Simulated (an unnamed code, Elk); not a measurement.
# LiHg: Fourier components of the all-electron density

```
CELL_PARAMETERS angstrom
3.28700 0.00000 0.00000
0.00000 3.28700 0.00000
0.00000 0.00000 3.28700
ATOMIC_POSITIONS crystal
Li 0.00000 0.00000 0.00000
Hg 0.50000 0.50000 0.50000
```

Atom numbers follow the list: Li1, Hg2.

The cell is COD entry 9008816, as deposited and not checked against the literature; nothing was relaxed.

No spin–orbit coupling, which matters for the heavy atoms here.

These are results of Elk 11.2.3 with local patches, DFT, PBE, all-electron APW+lo, Dirac cores, scalar-relativistic bands, not measurements.

The runs use a Γ-centred 10×10×10 k mesh, Fermi–Dirac smearing of 0.0816 eV, R·Kmax = 8 on the mean sphere radius, lmax = 10, no spin polarisation; the unnamed code's LAPW agrees with Elk's plain run of this crystal in finding no gap (where the two part, Elk's levels and gaps are left out).

|F| is in electrons for the cell listed above (2 atoms), for atoms at rest (no thermal factor, no anomalous dispersion); h k l refer to that cell's reciprocal vectors, one member of each set of equal d and |F|.

Problem. List the first reflections with d and |F|.

Solution. 
| h k l | count | d (Å) | sin θ/λ (1/Å) | F modulus (e) |
| --- | --- | --- | --- | --- |
| 1 0 0 | 6 | 3.2870 | 0.152 | 69.95 |
| 0 1 -1 | 12 | 2.3243 | 0.215 | 68.36 |
| 1 1 -1 | 8 | 1.8978 | 0.263 | 61.26 |
| 2 0 0 | 6 | 1.6435 | 0.304 | 61.29 |
| 1 0 2 | 24 | 1.4700 | 0.340 | 55.85 |
| 1 1 2 | 24 | 1.3419 | 0.373 | 56.40 |
| 0 2 -2 | 12 | 1.1621 | 0.430 | 52.67 |
| 1 2 -2 | 24 | 1.0957 | 0.456 | 48.85 |
| 0 3 0 | 6 | 1.0957 | 0.456 | 48.86 |
| 3 0 -1 | 24 | 1.0394 | 0.481 | 49.67 |
| 3 1 1 | 24 | 0.9911 | 0.505 | 46.36 |
| 2 -2 2 | 8 | 0.9489 | 0.527 | 47.19 |
| 2 3 0 | 24 | 0.9116 | 0.548 | 44.26 |
| 1 -2 -3 | 48 | 0.8785 | 0.569 | 45.07 |
| 0 4 0 | 6 | 0.8217 | 0.608 | 43.24 |
| 2 -2 -3 | 24 | 0.7972 | 0.627 | 40.87 |
| 4 0 1 | 24 | 0.7972 | 0.627 | 40.88 |
| 4 1 -1 | 24 | 0.7748 | 0.645 | 41.61 |
| 3 3 0 | 12 | 0.7748 | 0.645 | 41.61 |
| 3 3 1 | 24 | 0.7541 | 0.663 | 39.46 |

Problem. What is F(000)?

Solution. The number of electrons in the cell, 83.

Wall-clock times with 2 atoms in the input: unnamed code, 14 s on one thread of AMD EPYC 9R14 (Zen 4). The times give a sense of scale. The hosts were shared, and the unnamed code was a development build.
